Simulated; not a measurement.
# TiTe₂: stiffness from a series of strains

```
CELL_PARAMETERS angstrom
3.77700 0.00000 0.00000
-1.88850 3.27098 0.00000
0.00000 0.00000 6.49800
ATOMIC_POSITIONS crystal
Ti 0.00000 0.00000 0.00000
Te 0.66667 0.33333 0.26280
Te 0.33333 0.66667 0.73720
```

Atom numbers follow the list: Ti1, Te2, Te3.

The conventional cell has a = 3.777 Å, b = 3.777 Å, c = 6.498 Å, α = 90.00°, β = 90.00°, γ = 120.00°. Ti (atom 1) has 6 Te at 2.77 Å as nearest neighbours. Te (atom 2) is surrounded by 3 Ti at 2.77 Å.

The cell is COD entry 1008063, as deposited and not checked against the literature; nothing was relaxed.

No spin–orbit coupling, which matters for the heavy atoms here.

These are results of DFT, PBEsol, all-electron LAPW, scalar-relativistic, not measurements.

Numerical set-up: a Γ-centred 13×13×7 k mesh, Fermi–Dirac smearing of 0.03 eV, basis error target 1 meV/atom, no spin polarisation.

The strain is applied along the Cartesian axes of the cell as listed (γ is the engineering shear, twice εxy = εyz = εzx). Fractional coordinates are held (clamped ions).

σ is the change of stress from the unstrained cell, whose pressure is -2.26 GPa (positive in compression); in σ tension is positive, so slopes are stress–strain coefficients at that pressure. In a metal the k mesh adds noise.

Only quantities that a quadratic follows smoothly over the whole series are listed; rougher ones are left out.

```tsv
γ	σxy (GPa)	σyz (GPa)
-0.0200	-1.06	-1.14
0.0000	0.00	0.00
0.0100	0.49	0.54
0.0200	0.96	1.06
```

Fit the series and read off the stiffness at zero strain.

Least-squares fits y = p0 + p1 x + p2 x² to the rows give σxy (GPa): p1 = 50.5, p2 = -120; σyz (GPa): p1 = 55, p2 = -100.

One run, at γ = -0.0100, is withheld. Predict its row.

The fits give -0.52, -0.56; the run gave -0.52, -0.56.

Run times: 5 timed runs behind this (inputs of 3 atoms) took 83 s to 2.7 min of wall time each (median 92 s), on one thread of AMD EPYC 7R43 (Zen 3) or AMD EPYC 9R45 (Zen 5). Launch command: `dft run input.yaml --threads 1 --pin off --max-ram 4096MiB --backend cpu --events-out ev --progress --plain --runs-dir out`. The hosts were shared with other jobs. The program was a development build.
